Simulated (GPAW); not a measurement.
# TiS2 (P-3m1) in GPAW: relaxation of cell and atoms with PBE+D3(BJ)

Aim: the relaxation of cell and atoms of TiS2 with PBE+D3(BJ).

Everything below comes from runs of GPAW 26.7.0. Logs are shortened: lines on timing, memory, paths and dates and some standing lists are left out, and cuts for length are marked. The log counts tension as positive stress, the text compression.

### 1 Starting point

The structure is trigonal, space group P-3m1 (No. 164). Conventional cell: a = 3.412 Å, b = 3.412 Å, c = 5.695 Å, α = 90.00°, β = 90.00°, γ = 120.00°. Ti (site symmetry -3m) is surrounded by 6 S at 2.43 Å. S (site symmetry 3m) is surrounded by 3 Ti at 2.43 Å.

### 2 Relaxation of cell and atoms, PBE+D3(BJ), target pressure 20 GPa, at which the enthalpy is minimised

The input, run.py:

```python
from ase.calculators.mixing import SumCalculator
from ase.filters import FrechetCellFilter
from ase.io import read, write
from ase.optimize import BFGS
from ase.units import GPa
from dftd3.ase import DFTD3
from gpaw import GPAW, PW

atoms = read('TiS2.xyz')

calc = GPAW(mode=PW(600),
            xc='PBE',
            kpts={'size': (9, 9, 5), 'gamma': True},
            occupations={'name': 'fermi-dirac', 'width': 0.05},
            nbands=24,
            convergence={'density': 1e-05, 'forces': 0.0001},
            maxiter=150,
            txt='gpaw.txt')
atoms.calc = SumCalculator([calc, DFTD3(method='pbe', damping='d3bj')])
opt = BFGS(FrechetCellFilter(atoms, scalar_pressure=20 * GPa), trajectory='relax.traj', logfile='-')
done = opt.run(fmax=0.05, steps=60)
calc.write('gs.gpw')
write('result.traj', atoms)
print('Converged:', done)
print('Cell:', atoms.cell.cellpar().round(4))
print('Volume:', round(atoms.get_volume(), 4))
print(atoms.get_scaled_positions().round(5))
```

The input, TiS2.xyz:

```xyz
3
Lattice="3.4120000000 0.0000000000 0.0000000000 -1.7060000000 2.9548786777 0.0000000000 0.0000000000 0.0000000000 5.6950000000" Properties=species:S:1:pos:R:3 pbc="T T T"
Ti     0.0000000000      0.0000000000      0.0000000000
S      1.7060000002      0.9849595591      4.2712500000
S     -0.0000000002      1.9699191186      1.4237500000
```

Potentials or basis: GPAW PAW data sets (gpaw-data 1.2.1), pw.

Command:

```bash
$ OMP_NUM_THREADS=1 python run.py
```

gpaw.txt:

```text
__  _  _
 | _ |_)|_||  |
 |__||  | ||/\| - 26.7.0

Input parameters:
  mode=PW(ecut=600.0),
  convergence={'density': 1e-05, 'forces': 0.0001},
  kpts=MonkhorstPack(size=(9, 9, 5), gamma=True),
  maxiter=150,
  nbands=24,
  occupations=Occupations(name='fermi-dirac', width=0.05),
  xc=XC(name='PBE')

Diagonalizing LCAO Hamiltonian
Converting LCAO to pw mode

            S

         S

       Ti

Atoms  # Å, Bohr magnetons
|   | symbol |         x |        y |        z |    initial magnetic moments |
|---|--------|-----------|----------|----------|-----------------------------|
| 0 |     Ti |  0.000000 | 0.000000 | 0.000000 | ( 0.0000,  0.0000,  0.0000) |
| 1 |      S |  1.706000 | 0.984960 | 4.271250 | ( 0.0000,  0.0000,  0.0000) |
| 2 |      S | -0.000000 | 1.969919 | 1.423750 | ( 0.0000,  0.0000,  0.0000) |

Unit cell  # Å
| periodic |         x |        y |        z |  lengths |     angles |
|----------|-----------|----------|----------|----------|------------|
|      yes |  3.412000 | 0.000000 | 0.000000 | 3.412000 |  90.000000 |
|      yes | -1.706000 | 2.954879 | 0.000000 | 3.412000 |  90.000000 |
|      yes |  0.000000 | 0.000000 | 5.695000 | 5.695000 | 120.000000 |

Number of symmetries: 12
Symmetry operations  # r_c * U_cc + t_c -> r_c
|    | kind |            matrix            |
|----|------|------------------------------|
|  0 |  σ   |  1, 1, 0,  0,-1, 0,  0, 0, 1 |
|  1 |  S6  |  1, 1, 0, -1, 0, 0,  0, 0,-1 |
|  2 |  E   |  1, 0, 0,  0, 1, 0,  0, 0, 1 |
|  3 |  C2  |  1, 0, 0, -1,-1, 0,  0, 0,-1 |
|  4 |  C2  |  0, 1, 0,  1, 0, 0,  0, 0,-1 |
|  5 |  C3  |  0, 1, 0, -1,-1, 0,  0, 0, 1 |
|  6 |  S6  |  0,-1, 0,  1, 1, 0,  0, 0,-1 |
|  7 |  σ   |  0,-1, 0, -1, 0, 0,  0, 0, 1 |
|  8 |  σ   | -1, 0, 0,  1, 1, 0,  0, 0, 1 |
|  9 |  i   | -1, 0, 0,  0,-1, 0,  0, 0,-1 |
| 10 |  C3  | -1,-1, 0,  1, 0, 0,  0, 0, 1 |
| 11 |  C2  | -1,-1, 0,  0, 1, 0,  0, 0,-1 |
[... 195 lines left out ...]
Stress tensor  # eV/Ang^3
|         x |         y |         z |
|-----------|-----------|-----------|
| -0.000441 |  0.000000 |  0.000000 |
|  0.000000 | -0.000441 | -0.000000 |
|  0.000000 | -0.000000 | -0.006422 |

Forces  # eV/Ang
|        x |       y |        z |
|----------|---------|----------|
| -0.00000 | 0.00000 |  0.00000 |  # Ti   0
|  0.00000 | 0.00000 |  0.09585 |  # S    1
|  0.00000 | 0.00000 | -0.09585 |  # S    2

Interpolating wave functions to new cell

            S

         S

       Ti

Atoms  # Å, Bohr magnetons
|   | symbol |         x |        y |         z |    initial magnetic moments |
|---|--------|-----------|----------|-----------|-----------------------------|
| 0 |     Ti |  0.000000 | 0.000000 | -0.000000 | ( 0.0000,  0.0000,  0.0000) |
| 1 |      S |  1.683618 | 0.972037 |  4.218451 | ( 0.0000,  0.0000,  0.0000) |
| 2 |      S | -0.000000 | 1.944074 |  1.404622 | ( 0.0000,  0.0000,  0.0000) |

Unit cell  # Å
| periodic |         x |        y |         z |  lengths |     angles |
|----------|-----------|----------|-----------|----------|------------|
|      yes |  3.367235 | 0.000000 | -0.000000 | 3.367235 |  90.000000 |
|      yes | -1.683618 | 2.916111 |  0.000000 | 3.367235 |  90.000000 |
|      yes | -0.000000 | 0.000000 |  5.623074 | 5.623074 | 120.000000 |
[... 229 lines left out ...]
         S

       Ti

Atoms  # Å, Bohr magnetons
|   | symbol |         x |         y |        z |    initial magnetic moments |
|---|--------|-----------|-----------|----------|-----------------------------|
| 0 |     Ti |  0.000000 | -0.000000 | 0.000000 | ( 0.0000,  0.0000,  0.0000) |
| 1 |      S |  1.591890 |  0.919078 | 3.973972 | ( 0.0000,  0.0000,  0.0000) |
| 2 |      S | -0.000000 |  1.838156 | 1.355719 | ( 0.0000,  0.0000,  0.0000) |

Unit cell  # Å
| periodic |         x |        y |         z |  lengths |     angles |
|----------|-----------|----------|-----------|----------|------------|
|      yes |  3.183779 | 0.000000 | -0.000000 | 3.183779 |  90.000000 |
|      yes | -1.591890 | 2.757234 |  0.000000 | 3.183779 |  90.000000 |
|      yes | -0.000000 | 0.000000 |  5.329691 | 5.329691 | 120.000000 |
[... 229 lines left out ...]
         S

       Ti

Atoms  # Å, Bohr magnetons
|   | symbol |         x |         y |        z |    initial magnetic moments |
|---|--------|-----------|-----------|----------|-----------------------------|
| 0 |     Ti | -0.000000 | -0.000000 | 0.000000 | ( 0.0000,  0.0000,  0.0000) |
| 1 |      S |  1.584913 |  0.915050 | 3.927343 | ( 0.0000,  0.0000,  0.0000) |
| 2 |      S | -0.000000 |  1.830100 | 1.378826 | ( 0.0000,  0.0000,  0.0000) |

Unit cell  # Å
| periodic |         x |        y |         z |  lengths |     angles |
|----------|-----------|----------|-----------|----------|------------|
|      yes |  3.169826 | 0.000000 | -0.000000 | 3.169826 |  90.000000 |
|      yes | -1.584913 | 2.745150 |  0.000000 | 3.169826 |  90.000000 |
|      yes | -0.000000 | 0.000000 |  5.306169 | 5.306169 | 120.000000 |
[... 229 lines left out ...]
         S

       Ti

Atoms  # Å, Bohr magnetons
|   | symbol |         x |        y |        z |    initial magnetic moments |
|---|--------|-----------|----------|----------|-----------------------------|
| 0 |     Ti | -0.000000 | 0.000000 | 0.000000 | ( 0.0000,  0.0000,  0.0000) |
| 1 |      S |  1.536273 | 0.886967 | 3.617579 | ( 0.0000,  0.0000,  0.0000) |
| 2 |      S | -0.000000 | 1.773935 | 1.505004 | ( 0.0000,  0.0000,  0.0000) |

Unit cell  # Å
| periodic |         x |        y |         z |  lengths |     angles |
|----------|-----------|----------|-----------|----------|------------|
|      yes |  3.072545 | 0.000000 | -0.000000 | 3.072545 |  90.000000 |
|      yes | -1.536273 | 2.660902 |  0.000000 | 3.072545 |  90.000000 |
|      yes | -0.000000 | 0.000000 |  5.122583 | 5.122583 | 120.000000 |
[... 232 lines left out ...]
         S

       Ti

Atoms  # Å, Bohr magnetons
|   | symbol |         x |        y |        z |    initial magnetic moments |
|---|--------|-----------|----------|----------|-----------------------------|
| 0 |     Ti |  0.000000 | 0.000000 | 0.000000 | ( 0.0000,  0.0000,  0.0000) |
| 1 |      S |  1.549027 | 0.894331 | 3.653987 | ( 0.0000,  0.0000,  0.0000) |
| 2 |      S | -0.000000 | 1.788662 | 1.497320 | ( 0.0000,  0.0000,  0.0000) |

Unit cell  # Å
| periodic |         x |        y |         z |  lengths |     angles |
|----------|-----------|----------|-----------|----------|------------|
|      yes |  3.098054 | 0.000000 | -0.000000 | 3.098054 |  90.000000 |
|      yes | -1.549027 | 2.682993 |  0.000000 | 3.098054 |  90.000000 |
|      yes | -0.000000 | 0.000000 |  5.151307 | 5.151307 | 120.000000 |
[... 229 lines left out ...]
         S

       Ti

Atoms  # Å, Bohr magnetons
|   | symbol |         x |        y |        z |    initial magnetic moments |
|---|--------|-----------|----------|----------|-----------------------------|
| 0 |     Ti |  0.000000 | 0.000000 | 0.000000 | ( 0.0000,  0.0000,  0.0000) |
| 1 |      S |  1.551491 | 0.895753 | 3.645688 | ( 0.0000,  0.0000,  0.0000) |
| 2 |      S | -0.000000 | 1.791507 | 1.494844 | ( 0.0000,  0.0000,  0.0000) |

Unit cell  # Å
| periodic |         x |        y |         z |  lengths |     angles |
|----------|-----------|----------|-----------|----------|------------|
|      yes |  3.102981 | 0.000000 | -0.000000 | 3.102981 |  90.000000 |
|      yes | -1.551491 | 2.687260 |  0.000000 | 3.102981 |  90.000000 |
|      yes | -0.000000 | 0.000000 |  5.140532 | 5.140532 | 120.000000 |
[... 227 lines left out ...]
         S

       Ti

Atoms  # Å, Bohr magnetons
|   | symbol |         x |        y |         z |    initial magnetic moments |
|---|--------|-----------|----------|-----------|-----------------------------|
| 0 |     Ti |  0.000000 | 0.000000 | -0.000000 | ( 0.0000,  0.0000,  0.0000) |
| 1 |      S |  1.566632 | 0.904496 |  3.565351 | ( 0.0000,  0.0000,  0.0000) |
| 2 |      S | -0.000000 | 1.808991 |  1.471419 | ( 0.0000,  0.0000,  0.0000) |

Unit cell  # Å
| periodic |         x |        y |         z |  lengths |     angles |
|----------|-----------|----------|-----------|----------|------------|
|      yes |  3.133264 | 0.000000 | -0.000000 | 3.133264 |  90.000000 |
|      yes | -1.566632 | 2.713487 |  0.000000 | 3.133264 |  90.000000 |
|      yes | -0.000000 | 0.000000 |  5.036770 | 5.036770 | 120.000000 |
[... 217 lines left out ...]
Forces  # eV/Ang
|        x |        y |        z |
|----------|----------|----------|
| -0.00000 | -0.00000 |  0.00000 |  # Ti   0
| -0.00000 |  0.00000 |  0.04066 |  # S    1
|  0.00000 | -0.00000 | -0.04066 |  # S    2

# Writing to gs.gpw (mode='')
```

Wall time 5 min (1 thread of Arm Neoverse V1, shared host); peak memory 0.31 GiB.

What came out:

| Quantity | Value |
| --- | --- |
| Free energy | -19.3329 eV |
| Relaxed volume | 14.27 Å³/atom |
| Relaxed cell | a = 3.133 Å, b = 3.133 Å, c = 5.037 Å, α = 90.00°, β = 90.00°, γ = 120.00° |
| Space group after relaxing (to 0.05 Å) | P-3m1 (No. 164) |
| Energy change on relaxing (the enthalpy is what falls) | +180.3 meV/atom |
| Ionic steps | 8 |
| Pressure after relaxing | 19.8 GPa |
| Largest force after relaxing | 0.029 eV/Å |
| Band gap on the k mesh | none (metal or under the smearing width) |
| Dispersion energy per atom | -0.522 eV |

Forces in eV/Å, atoms in the order of the input:
```
Ti   0.000  0.000  0.000
S    0.000  0.000  0.029
S    0.000  0.000 -0.029
```

Stress tensor (GPa, compression positive):
```
19.98  0.00  0.00
 0.00 19.98  0.00
 0.00  0.00 19.45
```

Step by step:
```tsv
step	energy change (eV)	largest force (eV/Å)	pressure (GPa)	volume (Å³)
1	0.0000	0.0812	-2.93	57.42
2	-0.0086	0.3919	1.05	55.21
3	0.5024	2.4085	22.83	46.79
4	0.4600	2.0464	22.07	46.17
5	0.6915	0.0488	22.38	41.88
6	0.5621	0.0028	19.66	42.82
7	0.5522	0.0096	19.47	42.86
8	0.5409	0.0292	19.81	42.82
```

Final structure:
```xyz
3
Lattice="3.1333 0.0000 0.0000 -1.5666 2.7135 0.0000 0.0000 0.0000 5.0368" Properties=species:S:1:pos:R:3 pbc="T T T"
Ti    0.0000    0.0000    0.0000
S     1.5666    0.9045    3.5654
S     0.0000    1.8090    1.4714
```

Levels at points of the mesh, in eV from the Fermi level:
| k point | band 10 | band 11 | band 12 | band 13 | band 14 | band 15 |
| --- | --- | --- | --- | --- | --- | --- |
| (0.00, 0.00, 0.00) | 0.71 | 0.77 | 0.77 | 0.97 | 0.97 | 1.22 |

Caveat: the real-space grid changes only in steps as the cell moves; the volume moved by over 15 % at a fixed basis, so the end points are rough; pairwise dispersion overbinds metals, which lowers pressure and volume.
